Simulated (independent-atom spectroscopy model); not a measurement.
Line intensities are computed for a thin foil, without absorption or detector efficiency. Only a fixed set of main lines is modelled (Kα, Kβ; from Sc Lℓ, Lη, Lα, Lβ1-4,6,15, Lγ1-3; from Gd Mα and Mβ, which are rough), and Siegbahn partners within 80 eV are merged at their weighted mean. Lines under 0.5 % are left out. Conditions: 100 keV beam, spectrum up to 20 keV.

Problem. Every element of the compound shows at least one peak. Which elements are present, and in what ratio?

```
energy (keV)  relative intensity
       0.277                25.6
       0.525               100.0
       1.254                48.7
```

In this model the signal per atom, relative to the largest, is 0.524 for the peak at 0.277, 0.684 for the peak at 0.525, 1.00 for the peak at 1.254.

Solution. MgCO₃. Assignments: 0.277 C Kα1,2, 0.525 O Kα1,2, 1.254 Mg Kα1,2. Intensity over signal per atom gives C 25.6/0.524 ≈ 49, O 100.0/0.684 ≈ 150, Mg 48.7/1.00 ≈ 49, in the ratio 1 : 3 : 1.
